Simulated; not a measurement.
# ScCuO2: one run, from forces to fields

Aim: for ScCuO2, a crystal from a database, its volume scaled a little, find gap or metal, charges, bonding, and the stress on the cell. The atoms and the cell stay fixed.

A COD entry behind a cell of this session may itself be a prediction, so a difference from it is no test against experiment.

All numbers below are computed with an electronic-structure code (DFT, r2SCAN, with U_eff = 3.48 eV on Cu d, U_eff = 1.27 eV on O p, no spin polarisation, plane waves, PAW).

## (1) Geometry

The structure is hexagonal, space group P6_3/mmc (No. 194). Conventional cell: a = 3.228 Å, b = 3.228 Å, c = 11.338 Å, α = 90.00°, β = 90.00°, γ = 120.00°. Sc (site symmetry -3m) is surrounded by 6 O at 2.12 Å. Around O (site symmetry 3m) lie 1 Cu at 1.82 Å and 3 Sc at 2.12 Å. Around Cu (site symmetry -6m2) lie 2 O at 1.82 Å.

Its coordinates follow in the input file.

The run starts from a saved solution of this cell (checkpoint.read), perhaps found on another mesh.

## (2) The run

The input, input.yaml:

```yaml
crystal:
  lattice:
    - [3.22799034, 0.0, 0.0]
    - [-1.61399517, 2.79552043, 0.0]
    - [0.0, 0.0, 11.33751196]
  atoms:
    - { symbol: Sc, position: [0.0, 0.0, 0.0] }
    - { symbol: Sc, position: [0.0, 0.0, 0.5] }
    - { symbol: O, position: [0.3333, 0.6667, 0.0894] }
    - { symbol: O, position: [0.6666, 0.3333, 0.5894] }
    - { symbol: O, position: [0.3333, 0.6667, 0.4106] }
    - { symbol: O, position: [0.6667, 0.3334, 0.9106] }
    - { symbol: Cu, position: [0.3333, 0.6667, 0.25] }
    - { symbol: Cu, position: [0.6666, 0.3333, 0.75] }
  symmetry: { tolerance: 0.0003 }
kpoints:
  mp_grid: { grid: [9, 9, 3], shift: [0, 0, 0] }
  band_path:
    path:
      - [0.0, 0.0, 0.0]
      - [0.50000008, -1.1e-07, 0.0]
      - [0.33333339, 0.33333317, 0.0]
      - [0.0, 0.0, 0.0]
      - [0.0, 0.0, 0.5]
      - [0.50000008, -1.1e-07, 0.5]
      - [0.33333339, 0.33333317, 0.5]
      - [0.0, 0.0, 0.5]
      - [0.50000008, -1.1e-07, 0.5]
      - [0.50000008, -1.1e-07, 0.0]
      - [0.33333339, 0.33333317, 0.5]
    npoints: 6
magnetization:
  spin_polarized: false
scf:
  occupations: { method: cold, width: 0.0184 }
  lower_state_search: "off"
  max_iter: 200
hamiltonian:
  pseudopotentials: { kind: paw }
  xc: r2scan
  hubbard:
    projectors: all-electron-ortho-atomic
    sites:
      - { species: Cu, l: d, u_eff: 3.48 }
      - { species: O, l: p, u_eff: 1.27 }
basis:
  ecutwfc: 500
  fft_grid_basis: typed
output:
  forces: true
  stress: true
  eigenvalues: true
  bader: true
  populations: true
  elf: true
  write_potential: true
  volumetric_format: npy
  dos:
    e_range: [-12, 8]
    de: 0.05
    projected: { site_lists: { Cu: [Cu], O: [O], Sc: [Sc] } }
checkpoint:
  read: saved_state
```

What does the calculation give? Wanted: largest force; pressure; gap; least direct gap; Bader charges.

**Answer**, as computed:

| quantity | value |
| --- | --- |
| largest force | 0.231 eV/Å on O |
| pressure | 0.3 GPa |
| gap (mesh and path) | 3.13 eV, indirect |
| least direct gap | 3.18 eV |
| Bader charges | Sc +2.13, O -1.36, Cu +0.58 e |

The levels show a gap of 3.13 eV, with the least direct gap at 3.18 eV; within 0.7 eV of the edges the states project mainly on Cu d (65 %), O p (17 %) and Cu s (14 %) below and Sc d (55 %) and Cu s (14 %) above. The atoms are not at rest: the largest force, 0.23 eV/Å, acts on O. By Bader's partition Sc gives up most (+2.13 e) and O takes most (-1.36 e). At 0.3 GPa the volume is near equilibrium, and unequal principal stresses would change its shape.

Time and hardware: the run behind this (8 atoms in its input) took 1.7 min of wall time on one thread (processor not recorded). The program was a development build.
